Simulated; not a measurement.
**Bands of Zr**

```
CELL_PARAMETERS angstrom
-1.79085 1.79085 1.79085
1.79085 -1.79085 1.79085
1.79085 1.79085 -1.79085
ATOMIC_POSITIONS crystal
Zr 0.00000 0.00000 0.00000
```

The conventional cell has a = 3.582 Å, b = 3.582 Å, c = 3.582 Å, α = 90.00°, β = 90.00°, γ = 90.00°. Around Zr (atom 1) lie 8 Zr at 3.10 Å.

Structure from Materials Project entry mp-41 (possibly hypothetical), not relaxed further.

The calculation used DFT, r2SCAN, all-electron LAPW, scalar-relativistic.

Sampling and basis: a Γ-centred 13×13×13 k mesh, Fermi–Dirac smearing of 0.05 eV, basis error target 0.25 meV/atom, no spin polarisation.

Points in fractions of the reciprocal vectors of this cell: Γ (0, 0, 0), H (0.5, -0.5, 0.5), N (0, 0, 0.5), P (0.25, 0.25, 0.25). The path joins them by straight lines in the order Γ–H–N–Γ–P–H–P–N; legs that retrace an earlier one aren't tabulated. Energies are in eV from the Fermi level.

Is there a gap?

none: bands cross the Fermi level, a metal.

List the levels between -20 and 2 eV at the symmetry points.


Γ: -5.74, 1.30 (×3)
H: -2.79 (×2)
N: -2.97, -0.65, 1.54
P: -0.60 (×3)

The run behind this took 17 s of wall time on one thread (processor not recorded). The program was a development build.
